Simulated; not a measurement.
The system is BaTe.

```
Ba Te
1.0
     0.00000    3.41000    3.41000
     3.41000    0.00000    3.41000
     3.41000    3.41000    0.00000
Ba Te
1 1
Cartesian
  0.0000 0.0000 0.0000
  3.4100 3.4100 3.4100
```

Base run:

```yaml
Program: an electronic-structure code
Functional: PBE
Potentials_or_basis: all-electron LAPW, scalar-relativistic
Cutoff: 136 eV (chosen from the basis error)
Basis_error_allowed: 0.001 eV/atom
k_mesh: 7 × 7 × 7
Occupations: fermi-dirac, width 0.05 eV
Spin: no spin polarisation
```

Its results: band gap on the k mesh 1.48 eV, indirect (least direct gap 1.82 eV); pressure 3.8 GPa.

**Question.** After a change of settings the same cell gave: band gap on the k mesh 1.39 eV, indirect (least direct gap 1.74 eV); pressure 1.9 GPa. Which change was it?
A. potentials or basis from all-electron LAPW, scalar-relativistic to all-electron PAW datasets made for the crystal; k mesh from 7 × 7 × 7 to 6 × 6 × 6
B. functional from PBE to LDA
C. functional from PBE to r2SCAN
D. functional from PBE to PBEsol

**Answer.** D.

PBEsol binds more tightly than PBE, so the same cell stands under less pressure.

Caveats: spin-orbit coupling is left out, which moves the levels of the heavy elements; an odd mesh through Γ misses points on the zone boundary, where band edges often lie (some runs).

The runs don't all hold the same shells in valence.

Wall time of the runs with 2 atoms in the input: PBE single point (2 runs), 2.1 to 10 s each; PBEsol band structure, 13 s; LDA band structure, 19 s; r2SCAN band structure, 22 s. They ran on one thread of AMD EPYC 7R43 (Zen 3) or AMD EPYC 9R45 (Zen 5). Each time covers all that its run computed. The hosts were shared, so the times are rough. The program was a development build.
